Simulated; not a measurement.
**InP: a vibration from a frozen displacement**

All numbers below come from DFT PBE, scalar-relativistic, plane waves, PAW. Settings: plane waves to 420 eV, k-mesh 6×6×6 (Γ-centred), Gaussian smearing 0.05 eV. No spin polarisation. Energies are free energies at this smearing, counted from the undisturbed cell; pressure is positive in compression.

The undisturbed cell (relaxed at this level):

```xyz
8
Lattice="5.9601 0.0000 0.0000 0.0000 -5.9601 0.0000 0.0000 0.0000 -5.9601" Properties=species:S:1:pos:R:3 pbc="T T T"
In    0.0000   -2.9800   -2.9800
In    2.9800    0.0000   -2.9800
In    2.9800   -2.9800    0.0000
In    0.0000    0.0000    0.0000
P     4.4701   -4.4701   -4.4701
P     1.4900   -1.4900   -4.4701
P     1.4900   -4.4701   -1.4900
P     4.4701   -1.4900   -1.4900
```

Atom 5 (P) is moved by x along the Cartesian unit vector (0.000, 0.000, 1.000); the cell and all other atoms stay fixed. The cell's volume is 211.72 Å³; the moved atoms weigh 30.974 u together and the others 552.193 u. Some rows repeat others by symmetry and weren't run.

| x (Å) | ΔE (meV/cell) | total force on the moved atoms along the move (eV/Å) | pressure (GPa) |
| --- | --- | --- | --- |
| -0.4500 | 868.40 | 3.6808 | 1.2277 |
| -0.4050 | 709.58 | 3.3746 | 1.0014 |
| -0.3600 | 564.99 | 3.0485 | 0.7947 |
| -0.3150 | 435.48 | 2.7048 | 0.6090 |
| -0.2700 | 321.79 | 2.3459 | 0.4455 |
| -0.2250 | 224.54 | 1.9742 | 0.3054 |
| -0.1800 | 144.27 | 1.5919 | 0.1893 |
| -0.1350 | 81.40 | 1.2012 | 0.0984 |
| -0.0900 | 36.25 | 0.8043 | 0.0330 |
| 0.0000 | 0.00 | 0.0000 | -0.0195 |
| 0.0900 | 36.25 | -0.8043 | 0.0330 |
| 0.1350 | 81.40 | -1.2012 | 0.0984 |
| 0.1800 | 144.27 | -1.5919 | 0.1893 |
| 0.2250 | 224.54 | -1.9742 | 0.3054 |
| 0.2700 | 321.79 | -2.3459 | 0.4455 |
| 0.3150 | 435.48 | -2.7048 | 0.6090 |
| 0.3600 | 564.99 | -3.0485 | 0.7947 |
| 0.4050 | 709.58 | -3.3746 | 1.0014 |
| 0.4500 | 868.40 | -3.6808 | 1.2277 |

**Question.** What frequency belongs to this motion?

**Answer.** The force constant is k = −dF/dx = 8.937 eV/Å², from the parabola through x = -0.0900, 0 and 0.0900. In every cell the moved atoms swing against the rest, so the mass is μ = m₁m₂/(m₁ + m₂) = 29.329 u, and ν̃ = 521.5 cm⁻¹ × √(|k|/μ) = 288 cm⁻¹. The pattern needn't be a normal mode: ν̃² is then a weighted mean of the squared nonzero frequencies at the zone centre of this cell, taken without macroscopic field, so it lies between the lowest and the highest of them.

**Question.** How far does the harmonic law reach?

**Answer.** At x = -0.450 Å, kx²/2 = 904.84 meV against the computed 868.40 meV (-4.0 %): the well is still close to harmonic there.

**Question.** The pressure changes with x². What does that say about the frequency under compression?

**Answer.** With E = k(V)x²/2, k ∝ V^(−2γ) and x scaling with the cell as V^(1/3), P − P0 = −∂E/∂V = (2γ − 2/3) ΔE/V. At x = 0.1350 Å, V(P − P0) = 211.72 × 0.11793 / 160.2 eV = 155.84 meV and ΔE = 81.40 meV, so γ = 1/3 + V(P − P0)/(2ΔE) = 1.29. This is the Grüneisen parameter of the motion under uniform scaling of the cell: shrinking the cell evenly by 1 % in volume raises the frequency by about 1.29 %.

Cost: 10 runs of about 3.2 core-minutes in all, on Intel Xeon 6975P-C (Granite Rapids) (shared hosts).